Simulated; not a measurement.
All numbers below come from DFT PBE, scalar-relativistic, plane waves, PAW. All cells share a 420 eV cutoff and Γ-centred k meshes spaced about 0.3 Å⁻¹ or finer (0.25 for metals, 2π included). No spin polarisation in the final relaxations.

All energies are static (0 K, no zero-point motion). All come from trial cells, and lower structures may exist.

Question: Order these relaxed structures of SnO2 by energy, lowest first, with the energy over the lowest of them.
A.

```cif
data_structure
_symmetry_space_group_name_H-M 'P4_2/mnm'
_symmetry_Int_Tables_number 136
_cell_length_a 4.8273
_cell_length_b 4.8273
_cell_length_c 3.2380
_cell_angle_alpha 90.000
_cell_angle_beta 90.000
_cell_angle_gamma 90.000
_cell_volume 75.46
loop_
_atom_site_label
_atom_site_type_symbol
_atom_site_symmetry_multiplicity
_atom_site_Wyckoff_symbol
_atom_site_fract_x
_atom_site_fract_y
_atom_site_fract_z
_atom_site_occupancy
Sn1 Sn 2 a 0.50000 0.50000 0.50000 1
O1 O 4 g 0.19347 0.19347 0.50000 1
```

B.

```cif
data_structure
_symmetry_space_group_name_H-M 'P-3m1'
_symmetry_Int_Tables_number 164
_cell_length_a 3.2281
_cell_length_b 3.2281
_cell_length_c 5.4830
_cell_angle_alpha 90.000
_cell_angle_beta 90.000
_cell_angle_gamma 120.000
_cell_volume 49.48
loop_
_atom_site_label
_atom_site_type_symbol
_atom_site_symmetry_multiplicity
_atom_site_Wyckoff_symbol
_atom_site_fract_x
_atom_site_fract_y
_atom_site_fract_z
_atom_site_occupancy
Sn1 Sn 1 a 0.00000 0.00000 0.00000 1
O1 O 2 d 0.33333 0.66667 0.18449 1
```

Answer: A (0 meV/atom), B (153 meV/atom). Forms: A rutile type, P4_2/mnm; B cadmium iodide type, P-3m1. Counting O atoms around Sn (those within 1.25 times the shortest such distance or 1.15 times the sum of covalent radii): A has Sn 6; B has Sn 6.

No dispersion correction is applied, so the spacing and binding between layers, chains or molecules are poorly described (P-3m1), and this can change margins and order among such cells. With atoms moved at random, P4_2/mnm came back. Without a clear test, and held by symmetry: P-3m1. The P4_2/mnm cell has the structure into which a cell as deposited in COD relaxes. Some candidate types were left out of the draw beforehand, so a known form may be missing.

Run times: 6 of the runs behind this (PBE cell relaxation; inputs of 3 to 6 atoms) took 4.6 to 68 s of wall time each (median 22 s), on one thread of Arm Neoverse V1. Launch command: `dft run input.yaml --threads 1 --pin off --max-ram 2560MiB --backend cpu --events-out ev --progress --plain --runs-dir out`. The hosts were shared with other jobs. The program was a development build.
